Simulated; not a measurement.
Bond compression in YN

```
Y N
1.0
     0.00000    2.43850    2.43850
     2.43850    0.00000    2.43850
     2.43850    2.43850    0.00000
Y N
1 1
Cartesian
  0.0000 0.0000 0.0000
  2.4385 2.4385 2.4385
```

The cell is entry 9008768 of the Crystallography Open Database, unrelaxed.

Its shortest bond, of 2.438 Å between atom 1 (Y) and the nearest image of atom 2 (N), is scaled by moving both atoms along it, with the cell held. The force apart is half the difference of the two atoms' forces along the bond; it holds the pull and push of their other neighbours too.

All numbers are PBEsol results (scalar-relativistic) from the program, with a Γ-centred 8×8×8 k mesh, Fermi–Dirac smearing of 0.03 eV, no spin polarisation. Methods: LAPW: all electrons, basis error target 1 meV/atom; PAW: frozen-core files, cutoff 420 eV; crystal datasets: all electrons, by PAW datasets that the program makes for each cell; PAW (cutoff 600 eV): frozen-core files, cutoff 600 eV.

Energies are extrapolated to zero smearing and count from the unscaled cell; pressure is positive in compression; gaps take the mesh and a band path. No temperature or zero-point motion is included.

The PAW files were made under PBE.

```json
{"bond (Å)": "2.438", "force apart (eV/Å)": "0.00", "P LAPW (GPa)": "-2.05", "ΔE LAPW (eV/atom)": "0.000", "P PAW − LAPW (GPa)": "-0.03", "ΔE PAW − LAPW (meV/atom)": "0.0", "force PAW − LAPW (eV/Å)": "0.000"}
{"bond (Å)": "2.000", "force apart (eV/Å)": "3.66", "P LAPW (GPa)": "9.69", "ΔE LAPW (eV/atom)": "0.263", "P PAW − LAPW (GPa)": "-0.03", "ΔE PAW − LAPW (meV/atom)": "-0.2", "force PAW − LAPW (eV/Å)": "0.000"}
{"bond (Å)": "1.561", "force apart (eV/Å)": "20.96", "P LAPW (GPa)": "61.7", "ΔE LAPW (eV/atom)": "?", "P PAW − LAPW (GPa)": "0.16", "ΔE PAW − LAPW (meV/atom)": "2.3", "force PAW − LAPW (eV/Å)": "0.054"}
{"bond (Å)": "1.414", "force apart (eV/Å)": "34.83", "P LAPW (GPa)": "93.5", "ΔE LAPW (eV/atom)": "4.576", "P PAW − LAPW (GPa)": "0.96", "ΔE PAW − LAPW (meV/atom)": "14.5", "force PAW − LAPW (eV/Å)": "0.360"}
```

(1) What belongs in the row "1.561", column "ΔE LAPW (eV/atom)"?

(2) At the last bond length, how far do crystal datasets and PAW (cutoff 600 eV) lie from LAPW in pressure and in the largest force component?

(3) How do the Löwdin populations by LAPW change from the unscaled cell to the last row, on the two atoms of the bond?

Results:

(1) 2.584.

(2) crystal datasets: 0.00 GPa, 0.001 eV/Å; PAW (cutoff 600 eV): +0.93 GPa, 0.348 eV/Å, on a LAPW pressure of 93.5 GPa.

(3) Y1 4s 1.93 → 1.84, Y1 4p 5.97 → 5.73, Y1 4d 1.91 → 2.69, N2 2s 1.53 → 1.41, N2 2p 4.21 → 3.84 electrons an atom. These are projections on the shells that the free atoms fill; 0.05 e a cell lies outside them at the start and 0.10 e at the end.

Cost: 10 timed runs behind this (inputs of 2 atoms) took 1.1 to 82 s of wall time each (median 4.8 s), on one thread of Arm Neoverse V1. Launch command: `dft run input.yaml --threads 1 --pin off --max-ram 2048MiB --backend cpu --events-out ev --progress --plain --runs-dir out`. The hosts were shared with other jobs. The program was a development build.
